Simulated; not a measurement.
Runs of the program on Bi2Te2Se. It takes space group R-3m (No. 166, trigonal). Conventional cell: a = 4.322 Å, b = 4.322 Å, c = 31.757 Å, α = 90.00°, β = 90.00°, γ = 120.00°. Bi (site symmetry 3m) has 3 Te at 3.05 Å and 3 Se at 3.11 Å as nearest neighbours. Te (site symmetry 3m) has 3 Bi at 3.05 Å as nearest neighbours. Se (site symmetry -3m) has 6 Bi at 3.11 Å as nearest neighbours. The cell is a database's computed one.

```tsv
task	level	spin	cell	k mesh	smearing	points for each segment of the path	gap on the mesh (eV)	pressure (GPa)	relaxed volume (Å³/atom)	largest force (eV/Å)
band structure	PBE	off	as given	7 × 7 × 7	fermi-dirac 0.05 eV	14	0.47	0.9	-	0.14
single point	PBE	off	as given	7 × 7 × 7	gaussian 0.011 eV	-	0.47	0.9	-	0.14
relaxation of cell and atoms	PBE+D3(BJ)	off	relaxed	7 × 7 × 7	fermi-dirac 0.05 eV	-	0.07	0.0	31.74	-
relaxation of cell and atoms	RPBE	off	relaxed	7 × 7 × 7	fermi-dirac 0.05 eV	-	0.98	0.0	42.76	-
band structure	PBEsol	SOC, no magnetisation	as given	5 × 5 × 5	fermi-dirac 0.05 eV	14	(b)	-1.1	-	0.09
relaxation of cell and atoms	PBE+D4	off	relaxed	7 × 7 × 7	fermi-dirac 0.05 eV	-	-	0.0	31.64	0.01
band structure	RPBE	off	as given	7 × 7 × 7	fermi-dirac 0.05 eV	14	0.55	(a)	-	0.18
relaxation of cell and atoms	PBE	off	relaxed	7 × 7 × 7	fermi-dirac 0.05 eV	-	(c)	0.0	34.77	-
```

Alike in all rows: potentials or basis built-in PAW; cutoff (eV) 420.

Question: Estimate the missing entries.

Answer: (a) 2.3; (b) 0.17; (c) 0.46.

Caveats: spin-orbit coupling is left out, which as a rule narrows the gap of such compounds by several tenths of an eV (some runs); odd divisions of the mesh miss points on the zone boundary, where band edges often lie, so the gap on the mesh can be too wide (some runs); the plane-wave basis is chosen anew once the cell has moved, so the energies of steps on either side of that aren't comparable (some runs); the PAW data sets come from PBE, with cores solved anew for the run's functional, which leaves a small shift of forces and pressure (some runs); the volume moved by over 15 % (some runs); spin-orbit coupling is left out, which moves the levels of the heavy elements (some runs).

A k mesh can miss the band edges, and rows without SOC leave out spin-orbit coupling on Bi, Se, Te.

Cost: 8 timed runs behind this (inputs of 5 atoms) took 27 s to 7.8 min of wall time each (median 91 s), on 2 threads of Intel Xeon at 2.5 GHz (Skylake/Cascade Lake). For example: PBE single point, 27 s; PBE band structure, 47 s; PBE cell relaxation, 76 s; PBE+D4 cell relaxation, 1.8 min; RPBE cell relaxation, 4.8 min; PBEsol band structure with spin-orbit coupling, 7.8 min. Launch command: `dft run input.yaml --threads 2 --pin off --max-ram 5632MiB --backend cpu --events-out ev --progress --plain --runs-dir out`. This isn't a like-for-like benchmark. The hosts were shared, so the times are rough. The program was a development build.
